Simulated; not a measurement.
**How far is PAW off for AgI?**

```
CELL_PARAMETERS angstrom
4.58000 0.00000 0.00000
0.00000 4.58000 0.00000
0.00000 0.00000 6.00000
ATOMIC_POSITIONS crystal
Ag 0.00000 0.00000 0.00000
Ag 0.50000 0.50000 0.00000
I 0.50000 0.00000 0.30000
I 0.00000 0.50000 0.70000
```

Atoms are numbered in the order listed.

The geometry is COD entry 1509387, unchecked; take it as a test cell.

No spin–orbit coupling, which matters for the heavy atoms here.

Levels of theory: DFT, LDA, PAW with the program's default frozen-core files, scalar-relativistic; DFT, LDA, all-electron LAPW, scalar-relativistic.

For PAW: a Γ-centred 6×6×5 k mesh, Fermi–Dirac smearing of 0.02 eV, cutoff 420 eV, no spin polarisation; the PAW files were made with PBE, and the program remakes their frozen cores for this functional. LAPW targets a basis error of 1 meV/atom. The runs share mesh, smearing and spin set-up. Plane-wave (PAW) pressures include the program's estimate of the Pulay term.

Stress and pressure are positive in compression.

Levels count from the top of the valence band.

PAW results:

```
                      quantity     PAW
                pressure (GPa)   -4.03
               stress xx (GPa)   -4.28
               stress zz (GPa)   -3.54
         force on I3, z (eV/Å)  -0.679
                 band gap (eV)   1.067
highest filled level at Z (eV)  -0.740
  lowest empty level at Z (eV)   3.120
highest filled level at M (eV)  -1.609
  lowest empty level at M (eV)   3.123
highest filled level at Γ (eV)   0.000
  lowest empty level at Γ (eV)   1.067
```

Question: What does all-electron LAPW give for the same quantities?

Answer: 
```json
{"quantity": "pressure (GPa)", "LAPW": "-4.03"}
{"quantity": "stress xx (GPa)", "LAPW": "-4.28"}
{"quantity": "stress zz (GPa)", "LAPW": "-3.53"}
{"quantity": "force on I3, z (eV/Å)", "LAPW": "-0.677"}
{"quantity": "band gap (eV)", "LAPW": "1.066"}
{"quantity": "highest filled level at Z (eV)", "LAPW": "-0.740"}
{"quantity": "lowest empty level at Z (eV)", "LAPW": "3.120"}
{"quantity": "highest filled level at M (eV)", "LAPW": "-1.610"}
{"quantity": "lowest empty level at M (eV)", "LAPW": "3.122"}
{"quantity": "highest filled level at Γ (eV)", "LAPW": "0.000"}
{"quantity": "lowest empty level at Γ (eV)", "LAPW": "1.066"}
```

Run times: of two timed runs behind this (inputs of 4 atoms), the shorter needed 53 s of wall time and the longer 1.9 min, on one thread of Intel Xeon Platinum 8259CL (Skylake/Cascade Lake). Launch command: `dft run input.yaml --threads 1 --pin off --max-ram 4096MiB --backend cpu --events-out ev --progress --plain --runs-dir out`. The hosts were shared with other jobs. The program was a development build.
